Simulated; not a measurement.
Runs of the program on AgBr. The structure is cubic, space group Fm-3m (No. 225). Conventional cell: a = 5.740 Å, b = 5.740 Å, c = 5.740 Å, α = 90.00°, β = 90.00°, γ = 90.00°. Around Ag (site symmetry m-3m) lie 6 Br at 2.87 Å. Br (site symmetry m-3m) has 6 Ag at 2.87 Å as nearest neighbours.

```tsv
task	level	spin	fixed moment (μB)	cell	k mesh	cutoff (eV)	smearing	basis error allowed	other keys	gap on the mesh (eV)	pressure (GPa)	largest force (eV/Å)
density of states	PBE-LYP	collinear, ferromagnetic start	-	as given	12 × 12 × 12	197	cold 0.15 eV	0.002 eV/atom	kpoints.mp_grid.grid = 12 × 12 × 12	(a)	6.3	-
single point	PBE	off	-	atoms moved at random, drawn with an rms of 0.05 Å	8 × 8 × 8	218	fermi-dirac 0.05 eV	0.001 eV/atom	-	0.67	2.3	0.03
relaxation of cell and atoms	r2SCAN-PBE	collinear, ferromagnetic start	1.0	relaxed from: atoms moved at random, drawn with an rms of 0.05 Å	8 × 8 × 8	-	fermi-dirac 0.025 eV	0.002 eV/atom	-	-	0.0	0.02
single point	PBE	off	-	as given	8 × 8 × 8	214	fermi-dirac 0.05 eV	0.001 eV/atom	-	0.67	2.3	-
```

Alike in all rows: potentials or basis all-electron LAPW, scalar-relativistic.

Question: Fill in the values left out.

Answer: (a) 0.72.

Caveats: the starting moments weren't kept (some runs); the total moment is fixed, so each spin has its own Fermi level (some runs).

A k mesh can miss the band edges, and the runs leave out spin-orbit coupling on Ag, Br.

Cost: 4 timed runs behind this (inputs of 2 atoms) took 5.3 s to 5.5 min of wall time each, on one thread of Intel Xeon 6975P-C (Granite Rapids) or Intel Xeon Platinum 8488C (Sapphire Rapids). Of these: PBE single point (2 runs), 5.3 to 59 s each; r2SCAN-PBE cell relaxation, 5.5 min. Each time covers all that its run computed. The hosts were shared with other jobs. The program was a development build.
